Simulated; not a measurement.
**O-17 NMR of the central transition in VInO4**

Cell: a COD entry, taken as it stands.

Space group Cmcm (No. 63); a = 5.7650, b = 8.5420, c = 6.5920 Å.

| site | Wyckoff | site symmetry | x | y | z |
| --- | --- | --- | --- | --- | --- |
| V | 4c | m2m | 0.5000 | 0.8626 | 0.2500 |
| In | 4a | 2/m.. | 0.0000 | 0.0000 | 0.0000 |
| O5 | 8f | m.. | 0.5000 | 0.7503 | 0.0434 |
| O9 | 8g | ..m | 0.7593 | 0.9787 | 0.2500 |

One atom of each set is listed; the run and its k-mesh use a cell of 12 atoms with edges of 5.15, 5.15, 6.59 Å.

All values are calculated (DFT, PBE, plane waves and PAW, scalar-relativistic, 420 eV cutoff, Γ-centred 5×5×4 k-points, Fermi–Dirac smearing 0.02 eV), not measured.

O-17 has I = 5/2 and Q = -25.58 mb (Pyykkö 2018); at 11.7 T its Larmor frequency is ν₀ = 67.6 MHz. Only the quadrupole interaction is simulated: positions count from each site's isotropic chemical shift, and J coupling is left out, as are shift anisotropy and dipolar coupling, which fast spinning averages.

The O sites: O5 (4 atoms; 1 V at 1.67 Å, 1 In at 2.16 Å, angle 133°); O9 (4 atoms; 1 V at 1.79 Å, 2 In at 2.16 Å).

Fitted components of the simulated spectrum:

```json
{"component": "A", "|C_Q| (MHz)": "1.78", "η": "0.05"}
{"component": "B", "|C_Q| (MHz)": "3.24", "η": "0.27"}
```

Problem. Which site most likely gives which component?

Solution. By the calculation, A is O5, B is O9. At O5 V_zz runs parallel to the line that joins its two neighbours (within 10°). At O9 V_zz stands upright on the plane through its three neighbours (within 2°). Like point charges on the first shell alone (each adding as 1/d³) would put O5 above O9: the covalent part of each bond and the atoms beyond the first shell count as well.

At this cell the principal stresses reach 5 GPa in size with PBE, which can matter for small gradients. The largest force is 0.5 eV/Å, so the atoms aren't at the calculated equilibrium and relaxing them would move these values. Without spin–orbit coupling (the program notes it for In) the gradients can shift by some per cent, and by up to a factor of two, as the program warns.

Hardware: 1 thread of Intel Xeon Platinum 8259CL CPU @ 2.50GHz (Skylake/Cascade Lake) (x86_64; 32 cores open to the job, memory cap 2.5 GiB, no GPU), a shared host with a load of 0.4 a core. Wall time 22 s, CPU time 22 s, peak memory 0.65 GiB.
